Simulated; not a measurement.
Input of a run:

File input.yaml:

```yaml
crystal:
  lattice:
    - [3.44770319, 0.0, 0.0]
    - [0.0, 2.22836484, 2.95699915]
    - [0.0, -2.22836484, 2.95699915]
  atoms:
    - { symbol: Lu, position: [0.0, 0.99823287, 0.99823287] }
    - { symbol: Ni, position: [0.5, 0.38890523, 0.38890523], spin: 1.0 }
    - { symbol: C, position: [0.5, 0.54479085, 0.85307206] }
    - { symbol: C, position: [0.5, 0.85307206, 0.54479085] }
hamiltonian:
  xc: pbe
  pseudopotentials: { kind: paw }
magnetization:
  spin_polarized: true
kpoints:
  mp_grid: { grid: [8, 8, 8] }
scf:
  occupations: { method: fermi_dirac, width: 0.05 }
output:
  forces: true
  stress: true
  eigenvalues: true
```

Potentials or basis: built-in PAW.

Run with:

```console
$ dft run input.yaml --threads 2 --pin off --max-ram 5632MiB --backend cpu --events-out ev --progress --plain --runs-dir out
```

(1) What does it give for the largest force?

(2) What does it give for the absolute moment?

(3) Estimate the pressure.

## Answers

(1) 0.072 eV/Å.

(2) 0.00 μB per cell.

(3) 4.3 GPa.

Caveat: spin-orbit coupling is left out, which moves the levels of the heavy elements; the starting moments weren't kept.

The PBE single point behind this (4 atoms in its input) took 21 s of wall time on 2 threads of Intel Xeon Platinum 8375C (Ice Lake), with a peak memory of 0.62 GiB. The host was shared with other jobs. The program was a development build.
